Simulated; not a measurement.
CuO under changes of volume

One of the cells (11.053 Å³/atom); the others are scaled copies at fixed shape and fractional positions:

```
CELL_PARAMETERS angstrom
1.99097 -2.15355 0.00000
1.99097 2.15355 0.00000
0.00000 0.00000 5.15593
ATOMIC_POSITIONS crystal
Cu 0.50000 0.00000 0.00000
Cu 0.00000 0.50000 0.50000
O 0.50000 0.50000 0.25000
O 0.50000 0.50000 0.75000
```

Measurements of this composition are mostly on another form, of space group No. 15.

- Program: an electronic-structure code
- Functional: PBE
- Potentials or basis: PseudoDojo standard (PBE files)
- Cutoff: 1252 eV
- Density cutoff: 5007 eV
- k mesh: 9 × 9 × 5
- Occupations: fermi-dirac, width 0.05 eV
- Spin: no spin polarisation

| volume (Å³/atom) | energy over the lowest point (meV/atom) | pressure (GPa) |
| --- | --- | --- |
| 10.390 | ? | ? |
| 10.611 | 12.75 | 8.3 |
| 10.832 | 3.93 | 4.6 |
| 11.053 | 0.00 | 1.2 |
| 11.274 | 0.45 | -1.8 |
| 11.496 | 4.80 | -4.5 |
| 11.717 | 12.65 | -6.8 |

What does the run at 10.390 Å³/atom give?

Energy over the lowest point 27.06 meV/atom; pressure 12.5 GPa.

Worked out: A Birch-Murnaghan fit of order 3 (a polynomial in V^(-2/3)) to the other rows has its minimum at 11.14 Å³/atom with B0 = V·E''(V) = 153 GPa and B' = 4.7 at fixed shape and positions, which overstates the stiffness. It gives 27.04 meV/atom at 10.390 Å³/atom, against the run's 27.06, and -dE/dV = 12.5 GPa, against 12.5.

Energies are extrapolated to zero smearing.

Caveats: the run has no spin polarisation.

Run times: 7 timed runs behind this (PBE single point; inputs of 4 atoms) took 8 to 9.9 s of wall time each (median 8.2 s), on 2 threads of Arm Neoverse V2. Launch command: `dft run input.yaml --threads 2 --pin off --max-ram 5632MiB --backend cpu --events-out ev --progress --plain --runs-dir out`. The hosts were shared, so the times are rough. The program was a development build.
